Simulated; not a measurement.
## GaP: ab initio molecular dynamics

Method: DFT PBE, scalar-relativistic, plane waves, PAW. Settings: plane waves to 420 eV, k-mesh 2×2×2 (shifted by 0.5, 0.5, 0.5 steps), Fermi–Dirac smearing 0.19 eV. The mesh is coarse. No spin polarisation.

16 atoms, starting at 1.06 times the perfect crystal's volume (space group F-43m); Langevin thermostat at 2200 K (friction 0.02 fs⁻¹), fixed cell; 300 steps of 3 fs. The run is short and not equilibrated.

First frame:

```xyz
16
Lattice="-5.6130 0.0000 5.6130 -5.6130 -5.6130 0.0000 0.0000 -5.6130 5.6130" Properties=species:S:1:pos:R:3 pbc="T T T"
Ga   -8.0399   -5.5130    8.5659
Ga  -10.9177   -8.2795    8.5047
Ga   -8.1606   -2.7525    5.5173
Ga  -10.6912   -5.4807    5.7716
Ga   -5.2390   -5.4324    5.7883
Ga   -8.0971   -8.1047    5.5464
Ga   -5.4213   -2.6674    3.0988
Ga   -7.9814   -5.3282    2.8058
P    -3.9914   -4.0759    4.3633
P    -6.7760   -6.7185    4.2318
P    -3.9601   -7.0039    6.9959
P    -6.5701   -9.5444    6.9121
P    -6.7114   -3.9373    7.1450
P    -9.3894   -7.0158    7.0999
P    -6.7261   -6.7839    9.9833
P    -9.5146   -9.7649    9.7637
```

```
Mean temperature over the second half                                                                                                                                                                        : 1931 K
Mean pressure over the second half (kinetic part included)                                                                                                                                                   : -0.8 GPa
Mean potential energy above the perfect crystal (relaxed, at volume ratio 1; besides heat the difference comes from the volume, 6 % larger; its own run had another smearing, without effect beside its gap) : 300 meV/atom
Mean-square drift of Ga from first to last step (mean shift of all atoms removed)                                                                                                                            : 0.36 Å²
Mean-square drift of P from first to last step (mean shift of all atoms removed)                                                                                                                             : 0.35 Å²
```

Pair distribution functions g(r), second half of the run, up to half the cell's height:

| r (Å) | Ga-Ga | Ga-P | P-P |
| --- | --- | --- | --- |
| 1.95 | 0.0 | 0.0 | 0.0 |
| 2.05 | 0.0 | 0.3 | 0.0 |
| 2.15 | 0.0 | 0.9 | 0.0 |
| 2.25 | 0.0 | 3.4 | 0.0 |
| 2.35 | 0.0 | 5.2 | 0.0 |
| 2.45 | 0.0 | 5.4 | 0.0 |
| 2.55 | 0.0 | 3.8 | 0.0 |
| 2.65 | 0.0 | 1.8 | 0.0 |
| 2.75 | 0.0 | 1.6 | 0.0 |
| 2.85 | 0.0 | 0.6 | 0.1 |
| 2.95 | 0.0 | 0.1 | 0.1 |
| 3.05 | 0.0 | 0.1 | 0.0 |
| 3.15 | 0.2 | 0.0 | 0.1 |

Along the run (potential energy from its first value; pressure with the kinetic part):

| t (fs) | T (K) | ΔE_pot (meV/atom) | P (GPa) |
| --- | --- | --- | --- |
| 0.0 | 2062 | 0.0 | -2.1 |
| 36.0 | 1965 | 184.5 | 0.9 |
| 72.0 | 2287 | 136.4 | -0.5 |
| 108.0 | 1996 | 188.2 | 0.2 |
| 144.0 | 1626 | 250.6 | 0.9 |
| 180.0 | 2824 | 169.5 | -0.9 |
| 216.0 | 2338 | 293.9 | -0.1 |
| 252.0 | 1401 | 362.7 | -2.1 |
| 288.0 | 1912 | 311.5 | -1.8 |
| 324.0 | 1937 | 251.5 | -0.8 |
| 360.0 | 2107 | 214.0 | -0.5 |
| 396.0 | 2105 | 155.5 | -1.6 |
| 432.0 | 3016 | 209.3 | 0.5 |
| 468.0 | 1908 | 271.6 | -1.5 |
| 504.0 | 2154 | 193.1 | -2.4 |
| 540.0 | 1992 | 237.9 | 0.2 |
| 576.0 | 1182 | 121.0 | -1.4 |
| 612.0 | 2142 | 112.5 | -0.5 |
| 648.0 | 2588 | 115.1 | -0.4 |
| 684.0 | 1441 | 219.5 | -1.7 |
| 720.0 | 1995 | 225.1 | -0.8 |
| 756.0 | 2051 | 218.3 | -0.2 |
| 792.0 | 2388 | 140.5 | -1.2 |
| 828.0 | 1532 | 262.0 | -1.0 |
| 864.0 | 2063 | 357.5 | 1.1 |
| 900.0 | 1172 | 369.1 | 0.6 |

Cost: 1 run of about 89 core-minutes (earlier runs that led there not counted), on Intel Xeon Processor @ 2.70GHz (shared hosts).